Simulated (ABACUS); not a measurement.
Crystal: Cs.

```
Cs
1.0
    -2.75008    2.75008    4.09724
     2.75008   -2.75008    4.09724
     2.75008    2.75008   -4.09724
Cs
1
Cartesian
  0.0000 0.0000 0.0000
```

This isn't the form of Cs at room conditions, which is bcc.

| Item | Value |
| --- | --- |
| Program | ABACUS 3.10.1 |
| Task | single point |
| Functional | PBE |
| Potentials or basis | PseudoDojo NC SR 0.4.1 PBE standard |
| Cutoff | 680 eV |
| Density cutoff | 2721 eV |
| Basis | plane waves |
| k mesh | 7 × 7 × 7 |
| Occupations | fermi-dirac, width 0.05 eV |
| Spin | no spin polarisation |

On this cell: pressure -0.1 GPa; band gap on the k mesh none (metal or under the smearing width).

The same run follows on a disturbed copy (cell strained at random at fixed volume):

```
Cs
1.0
    -2.79736    2.74248    4.08119
     2.80496   -2.73774    4.08311
     2.76682    2.70720   -4.07801
Cs
1
Cartesian
  -0.0077 0.0156 0.0090
```

What does the disturbed cell give?

The energy (extrapolated to zero smearing) moves by +0.2 meV/atom; pressure -0.1 GPa; band gap on the k mesh none (metal or under the smearing width).

Stress tensor (GPa, compression positive):
```
-0.13  0.00  0.00
 0.00 -0.05  0.00
 0.00  0.00 -0.15
```

Timing: of two timed runs behind this (PBE single point), the shorter took 5.6 s of wall time and the longer 24 s, on 4 MPI ranks of AMD EPYC 9R45 (Zen 5). Launch command: `OMP_NUM_THREADS=1 mpirun -np 4 abacus > log`. The hosts were shared, so the times are rough.
